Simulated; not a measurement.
HRh: checking dH/dP = V

The calculation used DFT PBE, scalar-relativistic, plane waves, PAW. Settings: 420 eV cutoff, 18×18×18 k-mesh, Gaussian smearing of 0.10 eV, no spin polarisation.

The relaxed crystal:

```
H Rh
1.0
     0.00000    2.01973    2.01973
     2.01973    0.00000    2.01973
     2.01973    2.01973    0.00000
H Rh
1 1
Cartesian
  2.0197 2.0197 2.0197
  0.0000 0.0000 0.0000
```

Cell and atoms were relaxed at each target pressure within the start's symmetry (Fm-3m), at zero temperature; other phases can be more stable under pressure. H = E + PV with P the target; E is the free energy at the smearing used, whose derivative the pressure is, per atom and counted from zero pressure. The mesh named is that at zero pressure; some other pressures ran on another.

```tsv
P (GPa)	V (Å³/atom)	E − E0 (meV)	H − H0 (meV)
0	8.239	0.0	0.0
1	8.204	0.1	51.3
4	8.101	1.7	204.0
12	7.863	13.5	602.4
25	7.544	49.8	1226.9
50	7.081	156.2	2365.9
90	6.561	379.1	4064.8
```

Q: Thermodynamics gives dH/dP = V along a relaxed path. Integrate V over P by the trapezoid rule and compare with the computed enthalpies.

A: With 1 eV/Å³ = 160.22 GPa, each step adds the mean volume times ΔP / 160.22:
```
P (GPa)  ∫V dP (meV) H − H0 (meV) difference (meV)
      1         51.3          51.3               0.0
      4        204.0         204.0               0.0
     12        602.5         602.4               0.1
     25       1227.6        1226.9               0.6
     50       2368.6        2365.9               2.7
     90       4071.5        4064.8               6.7
```

V(P) curves upward, so the trapezoid rule runs high; integrating a smooth curve through the same points puts that excess at about 6.8 meV at 90 GPa, against the 6.7 meV found.

Q: At 90 GPa, how much of the enthalpy change is stored energy and how much is the PV term?

A: E rises by 379 meV/atom and PV is 90 × 6.561 / 160.22 = 3686 meV/atom, so PV makes 91 % of ΔH. So between rival structures at high pressure a small difference in volume can outweigh the difference in energy: 1 % of this volume is worth 36.9 meV/atom at this pressure.

Q: What bulk modulus do the lowest pressures give?

A: From the pressures that the runs reached, -1.01 GPa (8.276 Å³) and 0.99 GPa (8.204 Å³), B = −ΔP/Δln V = 2.00 / 0.0087 = 229 GPa, a mean over that range.

The enthalpy check shows that the energies, volumes and pressures belong to one consistent compression curve; it doesn't test how accurate that curve is. Volume falls at every step, but by less per unit of pressure, so the hydride stiffens as it is squeezed. Near equilibrium the energy is almost flat in volume, which is why it rises by only 0.1 meV/atom at 1 GPa while the PV term grows at once. By 90 GPa the stored energy is 379.1 meV/atom, still the smaller part.

The resistance to compression probably comes from Rh 4d bonding together with Rh–H overlap. As the distances shorten, Pauli repulsion and the kinetic energy of the confined electrons rise faster than the bonding gain, which accounts for the stiffening.

The large positive enthalpy change doesn't mean that pressure drives hydrogen out. Whether the hydride forms depends on its enthalpy relative to rhodium and hydrogen at the same pressure, and the large volume of molecular hydrogen generally favours uptake.

Run times: 8 of the runs behind this (inputs of 2 atoms) took 6.8 to 17 s of wall time each (median 13 s), on one thread of Arm Neoverse V1 (where recorded). For example: PBE cell relaxation, 17 s. Launch command of the longest: `dft run input.yaml --threads 1 --pin off --max-ram 1331MiB --backend cpu --events-out ev --progress --plain --runs-dir out`. Some hosts were shared with other jobs. The program was a development build.
